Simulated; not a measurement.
# CrN under changes of volume

One of the cells (10.646 Å³/atom); the others are scaled copies at fixed shape and fractional positions:

```
Cr N
1.0
     0.00000    2.19986    2.19986
     2.19986    0.00000    2.19986
     2.19986    2.19986    0.00000
Cr N
1 1
Direct
  0.75000 0.75000 0.75000
  0.00000 0.00000 0.00000
```

The cell comes from a database or a generator and needn't be the stable form of this composition.

| Property | Result |
| --- | --- |
| Program | unnamed code |
| Functional | PBEsol |
| Potentials or basis | built-in PAW |
| Cutoff | 420 eV (not typed: the program's choice for these potentials) |
| k mesh | 10 × 10 × 10 |
| Occupations | fermi-dirac, width 0.05 eV |
| Spin | collinear spin, ferromagnetic start |
| Starting moments | [3.0, 0.0] μB |

| volume (Å³/atom) | energy over the lowest point (meV/atom) | pressure (GPa) | moment (μB per cell) |
| --- | --- | --- | --- |
| 10.007 | 0.76 | 2.8 | 1.63 |
| 10.220 | 0.00 | -1.6 | 1.73 |
| 10.433 | 4.38 | -5.6 | 1.82 |
| 10.646 | ? | ? | ? |
| 10.859 | 29.24 | -13.2 | 1.91 |
| 11.072 | 48.83 | -16.4 | 1.96 |
| 11.285 | 72.34 | -19.2 | 2.01 |

What does the run at 10.646 Å³/atom give?

Energy over the lowest point 14.19 meV/atom; pressure -9.6 GPa; moment 1.87 μB per cell.

Worked out: A Birch-Murnaghan fit of order 3 (a polynomial in V^(-2/3)) to the other rows has its minimum at 10.15 Å³/atom with B0 = V·E''(V) = 207 GPa (rough, since the energies scatter). It gives 14.44 meV/atom at 10.646 Å³/atom, against the run's 14.19, and -dE/dV = -9.4 GPa, against -9.6. A parabola through the other rows of the moment, of slope 0.283 μB per Å³/atom there, gives 1.87 μB, against the run's 1.87.

Energies are extrapolated to zero smearing.

Caveats: a cell with one magnetic atom can't hold antiferromagnetic order, which such compounds often take; the PAW data sets come from PBE, with cores solved anew for the run's functional, which leaves a small shift of forces and pressure.

Cost: 7 timed runs behind this (PBEsol single point; inputs of 2 atoms) took 4.6 to 8.4 s of wall time each (median 5.5 s), on one thread of Intel Xeon at 2.3 GHz. Launch command: `dft run input.yaml --threads 1 --pin off --max-ram 3584MiB --backend cpu --events-out ev --progress --plain --runs-dir out`. The hosts were shared, and the program was a development build.
